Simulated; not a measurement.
TiSb2: the change of pressure and energy above given cell with volume ratio

All results are calculated. Plane-wave density functional theory, PAW datasets, Gaussian smearing 0.05 eV: equation of state, the given cell scaled in volume with shape and atoms relaxed at each volume.

The cell before it is scaled or strained (space group I4/mcm, No. 140):
```
TiSb2
1.0
     -3.3701     3.3701     2.8892
      3.3701    -3.3701     2.8892
      3.3701     3.3701    -2.8892
Ti Sb
2 4
Direct
  0.25000 0.25000 0.00000
  0.75000 0.75000 0.00000
  0.65260 0.15260 0.80510
  0.15260 0.34740 0.50000
  0.34740 0.84740 0.19490
  0.84740 0.65260 0.50000
```

Settings of every row: paw set soft_2; functional PBE; spin treatment none; moment partition spheres; spin axis none; wave cutoff 420 eV; k mesh 6x6x6; symmetry use detected.

Atom hubbard u: 0 on all atoms.

```
row  volume ratio  V (Å³/atom)  pressure (GPa)  energy above given cell (meV per atom)
  1          0.96       21.001           3.951                                    10.3
  2          0.98       21.439           1.863                                    2.45
  3             1       21.876           0.002                                       0
  4          1.02       22.314               ?                                       ?
  5          1.04       22.751          -3.138                                    8.99
```

Question: what pressure and energy above given cell should row 4 give?

Worked fit of pressure. Take u = (V_r/V)^(2/3) − 1 with V_r = 21.657 Å³ an atom, which is twice the finite (Eulerian) strain; such expansions in the strain, on which the Birch-Murnaghan equation of state is built, carry the rest volume and the bulk modulus. The shown rows have u = 0.02072, 0.00677, -0.00669, -0.03232. Least squares give pressure = 0.9086 + 138.371 × u + 407.49 × u² GPa; a straight line predicts inner rows, each left out in turn, worse (root mean square 0.18 against 0.0022 GPa). The rows lie off it by 0.000, -0.001, 0.001, 0.000. The pressure vanishes at u = -0.0067, or V = 21.88 Å³ an atom, and there the bulk modulus with shape and atoms relaxed is B = −V dP/dV = (2/3)(1 + u) dP/du = 88 GPa. The withheld row has u = -0.01973, so the fit gives 0.9086 + 138.371 × (-0.01973) + 407.49 × (-0.01973)² = -1.663 GPa.

The calculation gave -1.657 GPa. The fit lies 0.006 GPa (0.085 % of the column's range) below it; its largest miss of a shown row is 0.001 GPa.

Worked fit of energy above given cell. Take u = (V_r/V)^(2/3) − 1 with V_r = 21.657 Å³ an atom, which is twice the finite (Eulerian) strain; such expansions in the strain, on which the Birch-Murnaghan equation of state is built, carry the rest volume and the bulk modulus. The shown rows have u = 0.02072, 0.00677, -0.00669, -0.03232. Least squares give energy above given cell = 0.599 + 183.63 × u + 13717.5 × u² meV per atom; a straight line predicts inner rows, each left out in turn, worse (root mean square 6 against 0.041 meV per atom). The rows lie off it by 0.01, -0.02, 0.02, 0.00. Its lowest point lies at u = -0.0067, or V = 21.88 Å³ an atom, and the curvature there gives the bulk modulus with shape and atoms relaxed, B = (4/9)(1 + u)² E″(u)/V = 88.1 GPa. The withheld row has u = -0.01973, so the fit gives 0.599 + 183.63 × (-0.01973) + 13717.5 × (-0.01973)² = 2.32 meV per atom.

The calculation gave 2.36 meV per atom. The fit lies 0.04 meV per atom (1.7 % of the value, 0.39 % of the column's range) below it; its largest miss of a shown row is 0.02 meV per atom.

Wall-clock times with 6 atoms in the input, where recorded: PBE fixed-volume relaxation (4 runs), 7.8 to 8.4 s each; PBE single point, 18 s. They ran on 4 threads of Intel Xeon 6975P-C (Granite Rapids). Launch command: `dft run input.yaml --threads 4 --pin off --max-ram 7168MiB --backend cpu --events-out ev --progress --plain --runs-dir out`. Each time covers all that its run computed. The hosts were shared with other jobs. The program was a development build.
